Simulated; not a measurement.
**Energy ranking of NbRh structures**

Theory: DFT PBE, scalar-relativistic, plane waves, PAW. Settings: cutoff 420 eV, Γ-centred meshes no coarser than 0.19 Å⁻¹ for metals and 0.3 Å⁻¹ for insulators (2π included), Gaussian smearing.

Temperature and zero-point effects are left out. Larger cells and other orderings weren't all tried, so the list isn't exhaustive. For metals, differences of a few meV/atom aren't resolved. No run is spin-polarised.

```tsv
#	started from	space group	atoms	V (Å³/atom)	ΔE (meV/atom)	gap on mesh (eV)
1	database cell	P4/mmm (No. 123)	2	15.9	0	0.00
2	database cell	Pmma (No. 51)	12	15.9	5	0.00
3	database cell	Pmma (No. 51)	4	15.9	21	0.00
4	CuPt (L1_1) type	R-3m (No. 166)	2	16.0	243	0.00
5	rock salt type	Fm-3m (No. 225)	2	17.8	530	0.00
6	hexagonal BN type, changed	P6_3/mmc (No. 194)	4	21.4	799	0.00
7	CoSn type	P6/mmm (No. 191)	6	19.4	893	0.00
```

The first two are tied within the noise. The first: Space group P4/mmm (No. 123), tetragonal, a = 2.864 Å, c = 3.869 Å. Around Nb lie 8 Rh at 2.80 Å and 4 Nb at 2.86 Å; around Rh lie 8 Nb at 2.80 Å and 4 Rh at 2.86 Å. Its energy against the elements is -0.42 eV/atom. Formation energies are uncorrected and refer to the lowest elemental structures computed at the same level.

```
Nb Rh
1.0
     2.86446    0.00000    0.00000
     0.00000    2.86446    0.00000
     0.00000    0.00000    3.86880
Nb Rh
1 1
Cartesian
  0.0000 0.0000 0.0000
  1.4322 1.4322 1.9344
```

The second: Space group Pmma (No. 51), orthorhombic, a = 13.762 Å, b = 2.858 Å, c = 4.849 Å. Nb on Wyckoff site e (2 atoms of the primitive cell) is coordinated by 8 Rh at 2.77–2.86 Å and 4 Nb at 2.86–2.91 Å; Nb on Wyckoff site i (4 atoms of the primitive cell) has 8 Rh at 2.77–2.82 Å and 4 Nb at 2.86–2.91 Å; around Rh on Wyckoff site f (2 atoms of the primitive cell) lie 8 Nb at 2.77–2.86 Å and 4 Rh at 2.86–2.90 Å; Rh on Wyckoff site j (4 atoms of the primitive cell) has 8 Nb at 2.78–2.82 Å and 4 Rh at 2.83–2.90 Å.

Timing: 13 of the runs behind this needed 2.7 s to 6.9 min of wall time each (median 75 s), on 1 to 4 threads of various AMD EPYC, Arm Neoverse and Intel Xeon processors (where recorded). Launch command of the longest: `dft run input.yaml --threads 1 --pin off --max-ram 2560MiB --backend cpu --events-out ev --progress --plain --runs-dir out`. Some hosts were shared, and the program was a development build.
